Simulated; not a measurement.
**ZnS2 and CdS2 in the pyrite type**

The calculation used an electronic-structure code, DFT PBE, scalar-relativistic, plane waves, PAW. All cells share a 420 eV cutoff and Γ-centred k meshes spaced about 0.3 Å⁻¹ or finer (0.25 for metals, 2π included). No spin polarisation.

Energies over the elements count from the elements' standard structures at the same level, with no fitted energy shifts.

ZnS2 in the pyrite type (Pa-3 (No. 205); Materials Project) has a = 5.999 Å, 17.99 Å³/atom, shortest distance 2.09 Å (S–S), formation energy -0.373 eV/atom, a gap of 1.45 eV on its mesh:

```xyz
12
Lattice="5.9988 0.0000 0.0000 0.0000 5.9988 0.0000 0.0000 0.0000 5.9988" Properties=species:S:1:pos:R:3 pbc="T T T"
Zn    2.9994    2.9994    0.0000
Zn    2.9994    0.0000    2.9994
Zn    0.0000    2.9994    2.9994
Zn    0.0000    0.0000    0.0000
S     0.6027    5.3961    2.3967
S     5.3961    2.3967    0.6027
S     2.3967    0.6027    5.3961
S     3.6021    3.6021    3.6021
S     5.3961    0.6027    3.6021
S     0.6027    3.6021    5.3961
S     3.6021    5.3961    0.6027
S     2.3967    2.3967    2.3967
```

**Question.** Predict cell, gap and energy of CdS2 in the same type.

**Answer.** CdS2 (Materials Project) has a = 6.403 Å, 21.87 Å³/atom, shortest distance 2.09 Å (S–S), formation energy -0.341 eV/atom, a gap of 1.21 eV on its mesh. The volume per atom changes by +21.6 % and the formation energy by +0.032 eV/atom (from unrounded values). The gap narrows by 0.24 eV. The covalent radius goes from 1.22 Å (Zn) to 1.44 Å (Cd), a change of +0.22 Å, and the shortest distance changes by +0.00 Å; the electronegativity goes from 1.65 to 1.69.

```cif
data_structure
_symmetry_space_group_name_H-M 'P 1'
_symmetry_Int_Tables_number 1
_cell_length_a 6.4027
_cell_length_b 6.4027
_cell_length_c 6.4027
_cell_angle_alpha 90.000
_cell_angle_beta 90.000
_cell_angle_gamma 90.000
_cell_volume 262.47
loop_
_atom_site_label
_atom_site_type_symbol
_atom_site_fract_x
_atom_site_fract_y
_atom_site_fract_z
_atom_site_occupancy
Cd1 Cd 0.00000 0.50000 0.50000 1
Cd2 Cd 0.50000 0.00000 0.50000 1
Cd3 Cd 0.50000 0.50000 0.00000 1
Cd4 Cd 0.00000 0.00000 0.00000 1
S1 S 0.90555 0.09445 0.59445 1
S2 S 0.09445 0.90555 0.40555 1
S3 S 0.09445 0.59445 0.90555 1
S4 S 0.90555 0.40555 0.09445 1
S5 S 0.59445 0.90555 0.09445 1
S6 S 0.40555 0.09445 0.90555 1
S7 S 0.59445 0.59445 0.59445 1
S8 S 0.40555 0.40555 0.40555 1
```

Kohn–Sham gaps at this level usually fall short of measured ones. The reference form of S is held partly by dispersion forces, which this level lacks. Whether either cell is stable depends on other phases, which aren't compared here.
